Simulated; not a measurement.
**Field gradients of AlH3 from run to run**

Cell of run 1: a COD entry, taken as it stands.

Space group Pnnm (No. 58); a = 5.3806, b = 7.3555, c = 5.7751 Å.

```
site  Wyckoff  site symmetry       x       y       z
 Al1       2b          ..2/m  0.0000  0.0000  0.5000
 Al3       4g            ..m  0.7874  0.0849  0.0000
  H7       2d          ..2/m  0.0000  0.5000  0.5000
  H9       8h              1  0.7622  0.0777  0.3088
 H17       4g            ..m  0.0936  0.1302  0.0000
 H21       4g            ..m  0.6250  0.2775  0.0000
```

One atom of each set is listed.

Relaxed positions (PBE, cell held):

Al1 (0.0000, 0.0000, 0.5000)
Al3 (0.7889, 0.0865, 0.0000)
H7 (0.0000, 0.5000, 0.5000)
H9 (0.7966, 0.0861, 0.2988)
H17 (0.1009, 0.1394, 0.0000)
H21 (0.6787, 0.3025, 0.0000)

All runs are DFT with the program (plane waves and PAW, scalar-relativistic unless spin–orbit coupling is named, Γ-centred meshes, Fermi–Dirac smearing where given) in this cell.

Run 1: PBE, atoms as given; 420 eV, 5×4×5 k-points, smearing 0.02 eV.
Run 2: PBE, atoms relaxed; 420 eV, 5×4×5 k-points, smearing 0.02 eV.
Run 3: r2SCAN, at the relaxed atoms; 500 eV, 5×4×5 k-points, smearing 0.02 eV.

```json
{"run": "1", "Al1 V_zz (η)": "-0.68 (0.65)", "Al3 V_zz (η)": "-1.67 (0.75)", "H9 V_zz (η)": "0.84 (0.33)"}
{"run": "2", "Al1 V_zz (η)": "0.95 (0.06)", "Al3 V_zz (η)": "-0.75 (0.70)", "H9 V_zz (η)": "1.17 (0.23)"}
{"run": "3", "Al1 V_zz (η)": "?", "Al3 V_zz (η)": "?", "H9 V_zz (η)": "?"}
```

V_zz in 10²¹ V/m²; 3 of the 6 sets of like atoms are followed.

(1) Estimate the row of run 3.

Answers

(1) Al1: 0.98 (0.03); Al3: -0.79 (0.57); H9: 1.19 (0.22). It lies nearest to run 2, from whose tensors on these sites it differs by 0.06 at most (largest principal value of the difference, on Al3). Taken one at a time, the positions of the atoms (as given or relaxed) move the tensors on these sites by up to 0.91 (largest principal value of the change, on Al3), the functional (r2SCAN with its higher cutoff) by 0.06 (Al3). On some sites the largest principal value moves to another axis from run to run, and the sign of V_zz can flip with it.

With these PAW files V_zz is typically within 2 to 3 % of all-electron values, but misses above 10 % occur on Al. In run 1 the atoms aren't at the calculated equilibrium (largest force 0.75 eV/Å).

Time and hardware: 3 timed runs behind this (inputs of 24 atoms) took 15 to 40 s of wall time each, on one thread of Intel Xeon 6975P-C (Granite Rapids). Launch command: `dft run input.yaml --threads 1 --pin off --max-ram 2560MiB --backend cpu --events-out ev --progress --plain --runs-dir out`. The hosts were shared with other jobs. The program was a development build.
